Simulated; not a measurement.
Crystal: BP.

```
P B
1.0
     3.18832    0.00000    0.00000
    -1.59416    2.76116    0.00000
     0.00000    0.00000    5.29007
P B
2 2
Cartesian
  0.0000 1.8408 1.9816
  1.5942 0.9204 4.6267
  0.0000 1.8408 0.0022
  1.5942 0.9204 2.6472
```

Measurements of this composition are mostly on another form, of space group No. 216.

Base run:

* Program: an electronic-structure code
* Functional: r2SCAN
* Potentials or basis: built-in PAW
* Cutoff: 500 eV (not typed: the program's choice for these potentials)
* k mesh: 10 × 10 × 5
* Occupations: fermi-dirac, width 0.05 eV
* Spin: no spin polarisation

Its results: band gap on the k mesh 1.33 eV, indirect (least direct gap 2.90 eV); pressure 0.4 GPa; largest force 0.004 eV/Å.

**Question.** The run is repeated on the same cell with these changes: functional from r2SCAN to PBEsol; cutoff from 500 eV (not typed: the program's choice for these potentials) to 420 eV (not typed: the program's choice for these potentials). What comes out?

**Answer.** Band gap on the k mesh 1.01 eV, indirect (least direct gap 2.69 eV); pressure -1.4 GPa; largest force 0.005 eV/Å.

r2SCAN gives the wider gap, since meta-GGAs in the generalised Kohn-Sham scheme recover part of the derivative discontinuity.

Caveats: the k mesh misses the band edges, so the gap on the mesh is wider than the one along the path; the PAW data sets come from PBE, with cores solved anew for the run's functional, which leaves a small shift of forces and pressure.

Wall-clock times with 4 atoms in the input: PBEsol band structure, 5.1 s; r2SCAN band structure, 12 s. They ran on one thread of Intel Xeon at 2.3 GHz. Launch command: `dft run input.yaml --threads 1 --pin off --max-ram 3584MiB --backend cpu --events-out ev --progress --plain --runs-dir out`. The times give a sense of scale, and aren't a controlled comparison. The hosts were shared, and the program was a development build.
